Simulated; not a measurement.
# Mg3Si: the effect of functional

Mg3Si:

```
Si Mg
1.0
     3.12725    0.00000    0.00000
     0.00000    4.93519    0.00000
     0.00000    0.00000    5.19634
Si Mg
1 3
Cartesian
  1.5636 0.0000 0.8541
  1.5636 2.4676 4.3721
  0.0000 2.4676 1.6965
  0.0000 0.0000 3.4700
```

The cell comes from a database or a generator and needn't be the stable form of this composition.

Alike in all runs:

```yaml
Program: an electronic-structure code
Task: band structure
Potentials_or_basis: all-electron LAPW, scalar-relativistic
Basis_error_allowed: 0.002 eV/atom
k_mesh: 9 × 6 × 5
Occupations: fermi-dirac, width 0.05 eV
Spin: no spin polarisation
```

```csv
functional,cutoff,pressure (GPa),largest force (eV/Å)
PBEsol,117 eV (chosen from the basis error),-1.2,0.03
LDA,118 eV (chosen from the basis error),-2.7,0.04
r2SCAN,117 eV (chosen from the basis error),?,?
```

Question: What does the run with functional r2SCAN give?

Answer: Pressure -0.9 GPa; largest force 0.04 eV/Å.

Runs at the PBE level aren't shown here.

Wall-clock times with 4 atoms in the input: PBEsol band structure, 9.4 s; LDA band structure, 10 s; r2SCAN band structure, 13 s. They ran on 2 threads of Intel Xeon Platinum 8488C (Sapphire Rapids). This isn't a like-for-like benchmark. The hosts were shared, so the times are rough. The program was a development build.
